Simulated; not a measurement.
BaH2 with Na replacing Ba: which input changes reach the field gradients?

Cell: a supercell of BaH2 (space group Pnma) built from a structure deposited in the COD, with all atoms left at the host's positions.

```cif
data_structure
_symmetry_space_group_name_H-M 'P 1'
_symmetry_Int_Tables_number 1
_cell_length_a 8.8950
_cell_length_b 10.3865
_cell_length_c 7.9689
_cell_angle_alpha 56.127
_cell_angle_beta 75.813
_cell_angle_gamma 48.059
_cell_volume 444.91
loop_
_atom_site_label
_atom_site_type_symbol
_atom_site_fract_x
_atom_site_fract_y
_atom_site_fract_z
_atom_site_occupancy
Na1 Na 0.43917 0.44946 0.81083 1
Ba2 Ba 0.93917 0.94946 0.31083 1
Ba3 Ba 0.44946 0.93917 0.30054 1
Ba4 Ba 0.94946 0.43917 0.80054 1
Ba5 Ba 0.05054 0.56083 0.19946 1
Ba6 Ba 0.55054 0.06083 0.69946 1
Ba7 Ba 0.06083 0.05054 0.68917 1
Ba8 Ba 0.56083 0.55054 0.18917 1
H9 H 0.19050 0.98350 0.05950 1
H10 H 0.69050 0.48350 0.55950 1
H11 H 0.48350 0.19050 0.26650 1
H12 H 0.98350 0.69050 0.76650 1
H13 H 0.01650 0.30950 0.23350 1
H14 H 0.51650 0.80950 0.73350 1
H15 H 0.30950 0.51650 0.44050 1
H16 H 0.80950 0.01650 0.94050 1
H17 H 0.25875 0.65475 0.99125 1
H18 H 0.75875 0.15475 0.49125 1
H19 H 0.15475 0.25875 0.59525 1
H20 H 0.65475 0.75875 0.09525 1
H21 H 0.34525 0.24125 0.90475 1
H22 H 0.84525 0.74125 0.40475 1
H23 H 0.24125 0.84525 0.50875 1
H24 H 0.74125 0.34525 0.00875 1
```

Atom numbers follow the list; atoms alike are taken as one site, whose name carries the number of the first.

Reference run. Method: Kohn–Sham DFT, PBE, plane waves and PAW, scalar-relativistic, collinear spin, 420 eV cutoff, Γ-centred 3×3×3 k-points, Fermi–Dirac smearing 0.01 eV. Start moments as typed (μB): 1 on each Na, none on the rest.

It gives V_zz (10²¹ V/m²) Na -0.39 (η 0.10), Ba3 -7.42 (η 0.34), H17 0.16 (η 0.73), among others. Each of these runs changes the input as listed (caps on SCF iterations aside):

A. total_charge: not typed → 4
B. hamiltonian.xc: pbe → revpbe

Problem. Which of these changes matter for the gradients?

Solution. 

| run | Na V_zz (η) | Ba3 V_zz (η) | H17 V_zz (η) | largest change of a gradient tensor, all atoms | note |
| --- | --- | --- | --- | --- | --- |
| A | -0.36 (0.24) | -4.79 (0.53) | 0.16 (0.62) | 3.93 | converged; cell charge +4 on a uniform background; absolute moment 0.6 → 5.0 μB |
| B | -0.40 (0.10) | -7.41 (0.34) | 0.16 (0.72) | 0.09 | converged |

Run A moves them most, on Ba6 (V_zz from -6.09 to -8.76). Run A holds a charge that the system can't hold, so its numbers aren't properties of the crystal.

On the reference run: The defect repeats with the cell of 24 atoms, so it feels its images: sites between two images don't show the values beside a lone defect, and zeros or small values of η there can come from the images' arrangement. Ba and H carry a gradient in the pure host already, so the values there aren't the defect's effect alone. The defect cell has no gap above 0.1 eV on its mesh, so the values can hang on the smearing and the k-mesh. Without spin–orbit coupling (the program notes it for Ba) the gradients can shift by some per cent, and by up to a factor of two, as the program warns. The run lost most of its start moments on Na; a state with other moments may lie lower. The neighbours have not yet relaxed around the defect (largest force 0.38 eV/Å), so a real crystal will differ.

Timing: 3 timed runs behind this (inputs of 24 atoms) needed 96 s to 2 min of wall time each, on one thread of Intel Xeon Platinum 8488C (Sapphire Rapids). Launch command: `dft run input.yaml --threads 1 --pin off --max-ram 3072MiB --backend cpu --events-out ev --progress --plain --runs-dir out`. The machines were shared, so the times are rough. The program was a development build.
